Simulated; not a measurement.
# CaPd: input, output and frames of a trajectory

All numbers below come from DFT PBE, scalar-relativistic, plane waves, PAW. The runs took a 420 eV cutoff, a shifted (0.5, 0.5, 0.5 steps) 2×2×2 mesh and Fermi–Dirac smearing (0.1 eV). The mesh is coarse. No spin polarisation.

16 atoms, starting at 1.04 times the perfect crystal's volume (space group Pm-3m, the cell as given, not relaxed at this level); Langevin thermostat at 1200 K (friction 0.02 fs⁻¹), fixed cell; 20 steps of 6 fs. The run is short and not equilibrated. The time step is on the long side.

Self-consistency was reached.

Command:
```bash
dft run input.yaml --threads 4 --pin off --max-ram 5120MiB --backend cpu --events-out ev --progress --plain --runs-dir out
```

Input:
```yaml
crystal:
  lattice:
    - [0.0, 0.0, -7.1036364218]
    - [0.0, -7.1036364218, 0.0]
    - [-7.1036364218, 0.0, 0.0]
  atoms:
    - { symbol: Ca, position: [0.5, 0.5, 0.5] }
    - { symbol: Ca, position: [0.0, 0.5, 0.5] }
    - { symbol: Ca, position: [0.5, 0.0, 0.5] }
    - { symbol: Ca, position: [0.0, 0.0, 0.5] }
    - { symbol: Ca, position: [0.5, 0.5, 0.0] }
    - { symbol: Ca, position: [0.0, 0.5, 0.0] }
    - { symbol: Ca, position: [0.5, 0.0, 0.0] }
    - { symbol: Ca, position: [0.0, 0.0, 0.0] }
    - { symbol: Pd, position: [0.25, 0.25, 0.25] }
    - { symbol: Pd, position: [0.75, 0.25, 0.25] }
    - { symbol: Pd, position: [0.25, 0.75, 0.25] }
    - { symbol: Pd, position: [0.75, 0.75, 0.25] }
    - { symbol: Pd, position: [0.25, 0.25, 0.75] }
    - { symbol: Pd, position: [0.75, 0.25, 0.75] }
    - { symbol: Pd, position: [0.25, 0.75, 0.75] }
    - { symbol: Pd, position: [0.75, 0.75, 0.75] }
basis:
  ecutwfc: 420
kpoints:
  mp_grid: { grid: [2, 2, 2], shift: [0.5, 0.5, 0.5] }
hamiltonian:
  xc: pbe
scf:
  occupations: { method: fermi_dirac, width: 0.1034 }
  lower_state_search: "off"
  convergence: { dr2_threshold: 1.0e-07 }
output:
  forces: true
  stress: true
md:
  timestep: 6.0
  n_steps: 20
  ensemble: nvt_langevin
  temperature: 1200.0
  initial_velocities: maxwell_boltzmann
  seed: 39719
  friction: 0.02
```

Output (its end):
```
...
md step    20: t =   120.00 fs T =   735.1 K  F+E_penalty+E_count = -70327.14679947 eV  E_kin = 1.520221 eV  P_inst = 2.5424 GPa (7 SCF iters)
SCF converged after 7 iterations
Free energy (F): -70327.146799 eV
Harris-Foulkes:  -70327.146799 eV  (|F-HF|=2.46e-9)
Internal energy: -70327.125749 eV  (E = F + TS)
E sigma→0 (E₀):  -70327.136274 eV
Entropy (-TS):   -0.021050 eV (-1.316 meV/atom)
Fermi energy:    11.332576 eV
--- Per-component energies (eV) ---
  E_band       = -3140.644422
  E_kinetic    = 6373.621471
  E_local      = -26378.404258  (includes V_loc(G=0)·N_el)
  E_nonlocal   = 2247.072686
  E_hartree    = 10430.903488
  E_xc         = -2454.965861
  E_vxc        = -3071.669103  (∫ρ·V_xc dr)
  E_paw        = -36878.836610  (= ΣΔE_a)
  E_vpaw       = -3173.070894  (= ΣTr[D̂ρ^β])
  E_aug_tail   = 0.001592  (compensation charges beyond the density's cutoff)
  E_ewald      = -23666.518258
  E_smearing   = -0.021050  (= −TS)
  E_closure    = 0.000000  (closes the sum)
  Σ components = -70327.146799   (vs F -70327.146799, Δ=0.00e0)
--- Forces (eV/Å), atoms counted from 1 ---
  atom   1  Ca     0.13123643    -1.12120359    -0.21113885
  atom   2  Ca    -0.28295047     0.40374323    -0.62824627
  atom   3  Ca    -0.18978307     0.86446169    -1.37277514
  atom   4  Ca     0.74584557    -0.91367870     0.61086394
  atom   5  Ca     0.54009302     0.82872098     0.62845325
  atom   6  Ca    -0.30976688     1.72732763    -1.19716523
  atom   7  Ca    -0.46468632    -0.24217615     0.15015209
  atom   8  Ca    -0.27741260    -0.68888472    -0.85112917
  atom   9  Pd     0.38802776    -0.63622221     0.47019627
  atom  10  Pd     0.00127397     1.13999133     0.90209566
  atom  11  Pd     0.25048429     0.20500618     0.06170965
  atom  12  Pd    -1.34424788    -0.24370716    -0.23027183
  atom  13  Pd    -0.39460717    -0.62293617     1.00038141
  atom  14  Pd     0.46379658    -0.74835109     0.17488582
  atom  15  Pd    -0.26078563     0.36488244    -0.44242465
  atom  16  Pd     1.00356228    -0.31700170     0.93445465
  max |Σ_I F_I| component: 7.99e-5 eV/Å
--- Stress (GPa, compression-positive) ---
        2.149194      -0.025191       0.883590
       -0.025191       2.466501       0.097639
        0.883591       0.097639       1.652658
  P = ⅓ Tr σ = 2.0895 GPa (20.895 kbar)
--- MD trajectory: 20 steps, t = 0.0 → 120.0 fs ---
  final state: T = 735.1 K   F+E_penalty+E_count = -70327.14679947 eV   E_kin = 1.520221 eV
```

Frames along the run (Å, eV/Å; dE is the potential energy from the first frame):

```xyz
16
Lattice="0.000 0.000 -7.104 0.000 -7.104 0.000 -7.104 0.000 0.000" Properties=species:S:1:pos:R:3:forces:R:3 pbc="T T T" time_fs=0.00 dE_eV=0.0000 T_K=1125
Ca   -3.552   -3.552   -3.552    0.000    0.000    0.000
Ca   -3.552   -3.552    0.000    0.000    0.000    0.000
Ca   -3.552    0.000   -3.552    0.000    0.000    0.000
Ca   -3.552    0.000    0.000    0.000    0.000    0.000
Ca    0.000   -3.552   -3.552    0.000    0.000    0.000
Ca    0.000   -3.552    0.000    0.000    0.000    0.000
Ca    0.000    0.000   -3.552    0.000    0.000    0.000
Ca    0.000    0.000    0.000    0.000    0.000    0.000
Pd   -1.776   -1.776   -1.776    0.000    0.000    0.000
Pd   -1.776   -1.776   -5.328    0.000    0.000    0.000
Pd   -1.776   -5.328   -1.776    0.000    0.000    0.000
Pd   -1.776   -5.328   -5.328    0.000    0.000    0.000
Pd   -5.328   -1.776   -1.776    0.000    0.000    0.000
Pd   -5.328   -1.776   -5.328    0.000    0.000    0.000
Pd   -5.328   -5.328   -1.776    0.000    0.000    0.000
Pd   -5.328   -5.328   -5.328    0.000    0.000    0.000
16
Lattice="0.000 0.000 -7.104 0.000 -7.104 0.000 -7.104 0.000 0.000" Properties=species:S:1:pos:R:3:forces:R:3 pbc="T T T" time_fs=12.00 dE_eV=0.2405 T_K=1679
Ca   -3.548   -3.587   -3.588    0.125   -0.057    0.382
Ca   -3.576   -3.467    0.137    0.126   -0.439   -0.513
Ca   -3.585   -0.017   -3.622    0.126    0.107    0.122
Ca   -3.593   -0.018   -0.061    0.077    0.273    0.199
Ca    0.067   -3.498   -3.530   -0.303   -0.296   -0.224
Ca    0.024   -3.571   -0.103   -0.187   -0.340    0.444
Ca   -0.026    0.047   -3.529   -0.007    0.053   -0.087
Ca   -0.068   -0.170   -0.061    0.157    0.687    0.198
Pd   -1.815   -1.813   -1.841   -0.049    0.019    0.107
Pd   -1.731   -1.799   -5.412   -0.060    0.027    0.372
Pd   -1.763   -5.372   -1.721   -0.158    0.149   -0.175
Pd   -1.789   -5.337   -5.257    0.122    0.015   -0.323
Pd   -5.316   -1.784   -1.774    0.094   -0.015   -0.147
Pd   -5.381   -1.755   -5.258    0.010   -0.011   -0.214
Pd   -5.307   -5.312   -1.729   -0.003   -0.072   -0.085
Pd   -5.348   -5.319   -5.341   -0.071   -0.098   -0.055
16
Lattice="0.000 0.000 -7.104 0.000 -7.104 0.000 -7.104 0.000 0.000" Properties=species:S:1:pos:R:3:forces:R:3 pbc="T T T" time_fs=18.00 dE_eV=0.5195 T_K=1814
Ca   -3.542   -3.604   -3.580    0.172   -0.057    0.473
Ca   -3.595   -3.451    0.201    0.151   -0.497   -0.708
Ca   -3.585   -0.018   -3.663    0.173    0.105    0.205
Ca   -3.617    0.004   -0.087    0.103    0.241    0.292
Ca    0.105   -3.456   -3.511   -0.490   -0.494   -0.340
Ca    0.031   -3.598   -0.151   -0.261   -0.435    0.674
Ca   -0.020    0.061   -3.535   -0.080    0.123   -0.057
Ca   -0.110   -0.270   -0.097    0.278    1.039    0.260
Pd   -1.840   -1.832   -1.859   -0.086    0.022    0.135
Pd   -1.711   -1.828   -5.458   -0.100    0.046    0.577
Pd   -1.761   -5.384   -1.686   -0.192    0.164   -0.300
Pd   -1.797   -5.333   -5.217    0.201    0.031   -0.470
Pd   -5.300   -1.781   -1.779    0.148   -0.032   -0.172
Pd   -5.413   -1.752   -5.218    0.075    0.005   -0.365
Pd   -5.295   -5.288   -1.718   -0.014   -0.156   -0.138
Pd   -5.367   -5.318   -5.337   -0.077   -0.104   -0.065
16
Lattice="0.000 0.000 -7.104 0.000 -7.104 0.000 -7.104 0.000 0.000" Properties=species:S:1:pos:R:3:forces:R:3 pbc="T T T" time_fs=30.00 dE_eV=1.1673 T_K=1152
Ca   -3.501   -3.634   -3.554    0.069    0.039    0.545
Ca   -3.592   -3.462    0.280   -0.113   -0.450   -0.942
Ca   -3.578   -0.006   -3.715    0.208   -0.002    0.337
Ca   -3.679    0.054   -0.109    0.130    0.061    0.375
Ca    0.174   -3.358   -3.503   -0.777   -0.901   -0.419
Ca    0.010   -3.669   -0.238   -0.176   -0.427    1.030
Ca    0.011    0.079   -3.543   -0.273    0.284    0.057
Ca   -0.195   -0.426   -0.133    0.589    1.561    0.217
Pd   -1.863   -1.866   -1.877   -0.226    0.050    0.133
Pd   -1.693   -1.894   -5.546   -0.174    0.074    0.996
Pd   -1.772   -5.405   -1.635   -0.231    0.113   -0.504
Pd   -1.814   -5.313   -5.150    0.374    0.018   -0.678
Pd   -5.269   -1.773   -1.794    0.214   -0.048   -0.108
Pd   -5.472   -1.719   -5.157    0.347   -0.021   -0.693
Pd   -5.299   -5.254   -1.715    0.054   -0.263   -0.254
Pd   -5.415   -5.306   -5.314   -0.015   -0.088   -0.092
16
Lattice="0.000 0.000 -7.104 0.000 -7.104 0.000 -7.104 0.000 0.000" Properties=species:S:1:pos:R:3:forces:R:3 pbc="T T T" time_fs=36.00 dE_eV=1.4477 T_K=1088
Ca   -3.488   -3.649   -3.548   -0.016    0.140    0.601
Ca   -3.566   -3.481    0.317   -0.378   -0.411   -1.100
Ca   -3.567    0.007   -3.717    0.168   -0.094    0.302
Ca   -3.696    0.074   -0.113    0.060   -0.063    0.440
Ca    0.181   -3.340   -3.506   -0.803   -0.965   -0.374
Ca    0.004   -3.724   -0.265   -0.121   -0.275    1.106
Ca    0.029    0.074   -3.524   -0.343    0.343    0.080
Ca   -0.232   -0.482   -0.129    0.807    1.707    0.139
Pd   -1.869   -1.874   -1.871   -0.297    0.017    0.103
Pd   -1.693   -1.927   -5.586   -0.166    0.089    1.226
Pd   -1.795   -5.425   -1.624   -0.203    0.107   -0.560
Pd   -1.796   -5.302   -5.129    0.412   -0.024   -0.711
Pd   -5.249   -1.765   -1.803    0.183   -0.100   -0.063
Pd   -5.508   -1.702   -5.127    0.524   -0.047   -0.824
Pd   -5.299   -5.247   -1.719    0.126   -0.297   -0.299
Pd   -5.450   -5.295   -5.312    0.046   -0.126   -0.064
16
Lattice="0.000 0.000 -7.104 0.000 -7.104 0.000 -7.104 0.000 0.000" Properties=species:S:1:pos:R:3:forces:R:3 pbc="T T T" time_fs=48.00 dE_eV=1.9283 T_K=852
Ca   -3.443   -3.709   -3.548   -0.269    0.475    0.893
Ca   -3.512   -3.466    0.405   -1.027   -0.652   -1.603
Ca   -3.551    0.009   -3.723    0.058   -0.275    0.381
Ca   -3.717    0.082   -0.081   -0.088   -0.076    0.343
Ca    0.183   -3.341   -3.514   -0.736   -0.919   -0.078
Ca   -0.002   -3.866   -0.253   -0.004    0.218    0.921
Ca    0.037    0.056   -3.479   -0.334    0.389    0.124
Ca   -0.296   -0.531   -0.107    1.297    1.739   -0.063
Pd   -1.890   -1.857   -1.844   -0.375   -0.181    0.006
Pd   -1.685   -1.991   -5.647    0.000    0.218    1.683
Pd   -1.828   -5.445   -1.628   -0.222    0.025   -0.557
Pd   -1.776   -5.300   -5.098    0.534   -0.124   -0.775
Pd   -5.193   -1.758   -1.822    0.041   -0.185    0.022
Pd   -5.542   -1.676   -5.074    0.671   -0.101   -0.974
Pd   -5.284   -5.269   -1.731    0.222   -0.275   -0.338
Pd   -5.518   -5.270   -5.300    0.232   -0.277    0.014
16
Lattice="0.000 0.000 -7.104 0.000 -7.104 0.000 -7.104 0.000 0.000" Properties=species:S:1:pos:R:3:forces:R:3 pbc="T T T" time_fs=54.00 dE_eV=2.0912 T_K=884
Ca   -3.426   -3.732   -3.567   -0.382    0.604    1.091
Ca   -3.491   -3.474    0.428   -1.284   -0.716   -1.823
Ca   -3.518   -0.002   -3.740   -0.101   -0.345    0.526
Ca   -3.719    0.073   -0.043   -0.153   -0.050    0.153
Ca    0.195   -3.353   -3.509   -0.706   -0.818    0.055
Ca    0.009   -3.927   -0.228    0.021    0.432    0.738
Ca    0.029    0.052   -3.459   -0.247    0.346    0.152
Ca   -0.317   -0.533   -0.090    1.427    1.682   -0.159
Pd   -1.911   -1.835   -1.828   -0.349   -0.299   -0.032
Pd   -1.672   -2.036   -5.665    0.102    0.300    1.807
Pd   -1.839   -5.441   -1.635   -0.245   -0.032   -0.517
Pd   -1.768   -5.305   -5.091    0.614   -0.145   -0.811
Pd   -5.174   -1.745   -1.830    0.017   -0.191    0.047
Pd   -5.554   -1.657   -5.067    0.687   -0.154   -0.966
Pd   -5.279   -5.298   -1.740    0.272   -0.253   -0.333
Pd   -5.542   -5.271   -5.295    0.325   -0.360    0.071
16
Lattice="0.000 0.000 -7.104 0.000 -7.104 0.000 -7.104 0.000 0.000" Properties=species:S:1:pos:R:3:forces:R:3 pbc="T T T" time_fs=66.00 dE_eV=2.4363 T_K=1061
Ca   -3.415   -3.736   -3.602   -0.593    0.783    1.457
Ca   -3.450   -3.521    0.453   -1.738   -0.754   -2.221
Ca   -3.429    0.001   -3.771   -0.554   -0.552    0.779
Ca   -3.699    0.039    0.013   -0.361    0.014   -0.140
Ca    0.186   -3.353   -3.527   -0.581   -0.763    0.515
Ca    0.042   -4.006   -0.152    0.086    0.706    0.140
Ca    0.011    0.048   -3.421    0.009    0.308    0.180
Ca   -0.353   -0.495   -0.056    1.575    1.443   -0.162
Pd   -1.949   -1.767   -1.795   -0.288   -0.524   -0.093
Pd   -1.638   -2.154   -5.694    0.347    0.644    1.851
Pd   -1.857   -5.421   -1.647   -0.236   -0.074   -0.429
Pd   -1.753   -5.299   -5.066    0.786   -0.159   -0.877
Pd   -5.156   -1.694   -1.836   -0.009   -0.233    0.025
Pd   -5.581   -1.642   -5.054    0.783   -0.112   -0.972
Pd   -5.256   -5.349   -1.752    0.277   -0.191   -0.288
Pd   -5.574   -5.274   -5.286    0.497   -0.535    0.234
16
Lattice="0.000 0.000 -7.104 0.000 -7.104 0.000 -7.104 0.000 0.000" Properties=species:S:1:pos:R:3:forces:R:3 pbc="T T T" time_fs=72.00 dE_eV=2.3726 T_K=1258
Ca   -3.425   -3.704   -3.590   -0.640    0.693    1.360
Ca   -3.451   -3.569    0.440   -1.726   -0.634   -2.177
Ca   -3.391   -0.004   -3.761   -0.694   -0.517    0.738
Ca   -3.702    0.019    0.034   -0.349   -0.004   -0.169
Ca    0.138   -3.359   -3.546   -0.358   -0.662    0.694
Ca    0.058   -4.047   -0.114    0.041    0.881   -0.165
Ca    0.011    0.047   -3.396    0.101    0.284    0.120
Ca   -0.346   -0.455   -0.037    1.423    1.120   -0.039
Pd   -1.963   -1.728   -1.787   -0.209   -0.574   -0.027
Pd   -1.627   -2.222   -5.699    0.390    0.862    1.646
Pd   -1.861   -5.425   -1.658   -0.233   -0.057   -0.373
Pd   -1.739   -5.291   -5.053    0.719   -0.163   -0.820
Pd   -5.149   -1.668   -1.838   -0.059   -0.286    0.000
Pd   -5.584   -1.629   -5.052    0.764   -0.156   -0.895
Pd   -5.234   -5.363   -1.757    0.237   -0.165   -0.265
Pd   -5.589   -5.279   -5.285    0.594   -0.621    0.373
16
Lattice="0.000 0.000 -7.104 0.000 -7.104 0.000 -7.104 0.000 0.000" Properties=species:S:1:pos:R:3:forces:R:3 pbc="T T T" time_fs=84.00 dE_eV=2.0261 T_K=1307
Ca   -3.446   -3.578   -3.559   -0.560    0.133    0.960
Ca   -3.482   -3.653    0.383   -1.245   -0.285   -1.775
Ca   -3.378   -0.043   -3.688   -0.551   -0.029    0.290
Ca   -3.738    0.017    0.045    0.007   -0.180   -0.004
Ca    0.036   -3.393   -3.558    0.060   -0.400    0.861
Ca    0.094   -4.097   -0.029   -0.216    1.265   -0.824
Ca    0.034    0.026   -3.362   -0.049    0.277    0.118
Ca   -0.265   -0.340    0.047    0.749    0.440   -0.134
Pd   -1.972   -1.669   -1.762    0.052   -0.554    0.227
Pd   -1.610   -2.301   -5.705    0.206    1.058    1.162
Pd   -1.860   -5.438   -1.688   -0.179    0.011   -0.247
Pd   -1.676   -5.298   -5.052    0.201   -0.165   -0.553
Pd   -5.144   -1.622   -1.871   -0.145   -0.416    0.127
Pd   -5.583   -1.596   -5.073    0.688   -0.396   -0.658
Pd   -5.192   -5.403   -1.762    0.089   -0.009   -0.256
Pd   -5.641   -5.308   -5.287    0.892   -0.751    0.705
16
Lattice="0.000 0.000 -7.104 0.000 -7.104 0.000 -7.104 0.000 0.000" Properties=species:S:1:pos:R:3:forces:R:3 pbc="T T T" time_fs=90.00 dE_eV=2.0368 T_K=1342
Ca   -3.471   -3.508   -3.536   -0.431   -0.172    0.763
Ca   -3.488   -3.678    0.368   -1.096   -0.200   -1.634
Ca   -3.380   -0.056   -3.641   -0.415    0.210    0.007
Ca   -3.758    0.030    0.033    0.222   -0.329    0.152
Ca   -0.002   -3.434   -3.569    0.190   -0.190    0.970
Ca    0.113   -4.106    0.020   -0.316    1.404   -1.195
Ca    0.056    0.009   -3.351   -0.214    0.266    0.176
Ca   -0.227   -0.294    0.102    0.420    0.216   -0.309
Pd   -1.967   -1.651   -1.740    0.146   -0.551    0.296
Pd   -1.607   -2.333   -5.710    0.173    1.169    1.055
Pd   -1.870   -5.440   -1.703   -0.092    0.044   -0.170
Pd   -1.627   -5.308   -5.059   -0.140   -0.184   -0.409
Pd   -5.153   -1.611   -1.899   -0.172   -0.470    0.274
Pd   -5.582   -1.579   -5.097    0.681   -0.526   -0.507
Pd   -5.169   -5.424   -1.753   -0.021    0.114   -0.296
Pd   -5.656   -5.331   -5.283    1.064   -0.801    0.829
16
Lattice="0.000 0.000 -7.104 0.000 -7.104 0.000 -7.104 0.000 0.000" Properties=species:S:1:pos:R:3:forces:R:3 pbc="T T T" time_fs=102.00 dE_eV=2.1697 T_K=954
Ca   -3.561   -3.385   -3.480   -0.008   -0.733    0.266
Ca   -3.526   -3.736    0.311   -0.653    0.124   -1.155
Ca   -3.398   -0.097   -3.572   -0.087    0.663   -0.480
Ca   -3.781    0.043    0.009    0.525   -0.651    0.436
Ca   -0.042   -3.506   -3.564    0.248    0.178    0.955
Ca    0.124   -4.130    0.059   -0.346    1.666   -1.430
Ca    0.089   -0.007   -3.339   -0.486    0.193    0.215
Ca   -0.193   -0.197    0.205   -0.030   -0.304   -0.638
Pd   -1.951   -1.631   -1.700    0.274   -0.558    0.359
Pd   -1.610   -2.383   -5.719    0.043    1.179    0.888
Pd   -1.901   -5.440   -1.711    0.026    0.056   -0.147
Pd   -1.534   -5.315   -5.072   -0.741   -0.248   -0.196
Pd   -5.180   -1.597   -1.945   -0.276   -0.518    0.631
Pd   -5.564   -1.561   -5.160    0.600   -0.688   -0.234
Pd   -5.127   -5.460   -1.743   -0.231    0.304   -0.395
Pd   -5.627   -5.387   -5.283    1.141   -0.666    0.925
16
Lattice="0.000 0.000 -7.104 0.000 -7.104 0.000 -7.104 0.000 0.000" Properties=species:S:1:pos:R:3:forces:R:3 pbc="T T T" time_fs=108.00 dE_eV=2.3329 T_K=978
Ca   -3.600   -3.333   -3.462    0.106   -0.933    0.079
Ca   -3.547   -3.742    0.277   -0.517    0.219   -0.946
Ca   -3.395   -0.102   -3.524   -0.032    0.797   -0.726
Ca   -3.791    0.049    0.019    0.607   -0.752    0.508
Ca   -0.078   -3.541   -3.550    0.348    0.395    0.904
Ca    0.117   -4.138    0.063   -0.275    1.736   -1.414
Ca    0.099   -0.004   -3.351   -0.561    0.102    0.286
Ca   -0.189   -0.155    0.244   -0.133   -0.527   -0.812
Pd   -1.945   -1.621   -1.677    0.315   -0.572    0.367
Pd   -1.610   -2.395   -5.742   -0.005    1.149    0.883
Pd   -1.921   -5.445   -1.711    0.086    0.083   -0.122
Pd   -1.494   -5.322   -5.072   -1.014   -0.244   -0.173
Pd   -5.200   -1.576   -1.963   -0.329   -0.557    0.795
Pd   -5.559   -1.555   -5.190    0.563   -0.747   -0.105
Pd   -5.119   -5.470   -1.738   -0.294    0.352   -0.430
Pd   -5.611   -5.413   -5.280    1.134   -0.501    0.905
16
Lattice="0.000 0.000 -7.104 0.000 -7.104 0.000 -7.104 0.000 0.000" Properties=species:S:1:pos:R:3:forces:R:3 pbc="T T T" time_fs=120.00 dE_eV=2.6254 T_K=735
Ca   -3.630   -3.265   -3.446    0.131   -1.121   -0.211
Ca   -3.583   -3.750    0.219   -0.283    0.404   -0.628
Ca   -3.354   -0.081   -3.376   -0.190    0.864   -1.373
Ca   -3.801    0.059    0.060    0.746   -0.914    0.611
Ca   -0.135   -3.616   -3.481    0.540    0.829    0.628
Ca    0.147   -4.123    0.062   -0.310    1.727   -1.197
Ca    0.097    0.038   -3.348   -0.465   -0.242    0.150
Ca   -0.158   -0.132    0.265   -0.277   -0.689   -0.851
Pd   -1.919   -1.629   -1.651    0.388   -0.636    0.470
Pd   -1.616   -2.437   -5.773    0.001    1.140    0.902
Pd   -1.949   -5.442   -1.704    0.250    0.205    0.062
Pd   -1.423   -5.331   -5.083   -1.344   -0.244   -0.230
Pd   -5.235   -1.542   -1.988   -0.395   -0.623    1.000
Pd   -5.534   -1.551   -5.229    0.464   -0.748    0.175
Pd   -5.136   -5.476   -1.725   -0.261    0.365   -0.442
Pd   -5.562   -5.437   -5.283    1.004   -0.317    0.934
```

Wall time of the runs with 16 atoms in the input: PBE single point, 2.6 s; PBE dynamics run, 3.6 min. They ran on 4 threads (processor not recorded). This isn't a like-for-like benchmark. The program was a development build.
